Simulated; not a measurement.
Density of states of HfIr3 (Pm-3m, a = 3.968 Å, b = 3.968 Å, c = 3.968 Å, α = 90.00°, β = 90.00°, γ = 90.00°), in states per eV and primitive cell, averaged over bins of 0.5 eV. Method: DFT PBE, scalar-relativistic, plane waves, PAW.

Plane waves to 420 eV, a k mesh through Γ of 10×10×10 on the computed 4-atom cell and Gaussian smearing (0.10 eV); no spin polarisation.

The cell is relaxed at this level. The states (both spins) are summed by tetrahedra on a 15×15×15 mesh at the self-consistent density. Energies are bin centres; the table starts no lower than −8 eV and ends at 6 eV, or lower where the solved bands end.

It is a metal at this level.

```
E − E_F (eV) total Ir 5d Hf 5d Ir 6s Hf 6s
       -7.80   0.36   0.01   0.01   0.24   0.08
       -7.30   0.49   0.03   0.01   0.32   0.10
       -6.80   0.75   0.10   0.04   0.47   0.11
       -6.30   1.55   0.54   0.20   0.68   0.09
       -5.80   2.85   1.51   0.43   0.65   0.21
       -5.30   4.87   3.25   0.64   0.65   0.26
       -4.80   5.15   4.08   0.54   0.31   0.15
       -4.30   4.14   3.47   0.40   0.12   0.07
       -3.80   4.28   3.65   0.38   0.10   0.02
       -3.30   4.80   4.14   0.39   0.14   0.02
       -2.80   5.47   4.57   0.38   0.30   0.04
       -2.30   4.86   3.97   0.42   0.26   0.04
       -1.80   7.08   5.88   0.76   0.22   0.05
       -1.30   5.23   4.31   0.56   0.14   0.04
       -0.80   5.03   4.22   0.42   0.12   0.07
       -0.30   4.35   3.14   0.59   0.14   0.24
        0.20   2.19   1.71   0.19   0.06   0.09
        0.70   1.53   1.29   0.09   0.04   0.03
        1.20   1.96   1.81   0.08   0.02   0.01
        1.70   0.61   0.52   0.03   0.01   0.01
        2.20   0.82   0.28   0.36   0.06   0.00
        2.70   4.52   1.61   2.07   0.48   0.01
        3.20   5.44   2.03   2.63   0.48   0.04
        3.70   4.16   1.36   2.22   0.34   0.07
        4.20   1.47   0.27   0.93   0.13   0.04
        4.70   1.49   0.28   0.90   0.08   0.07
```

The columns after the total are the main Löwdin projections on the occupied valence shells of the potentials; 4 others are left out. The rest of the total lies in those, in shells that are empty in the free atom, which aren't projected, and between the atoms.

Spin-orbit coupling is left out, which matters for the bands of heavy elements.

Run times: 3 timed runs behind this needed 8.1 to 46 s of wall time each, on 1 to 2 threads of Intel Xeon Platinum 8488C (Sapphire Rapids), where recorded. For example: PBE single point, 46 s on one thread. Launch command of the longest: `dft run input.yaml --threads 1 --pin off --max-ram 2560MiB --backend cpu --events-out ev --progress --plain --runs-dir out`. Some hosts were shared, and the program was a development build.
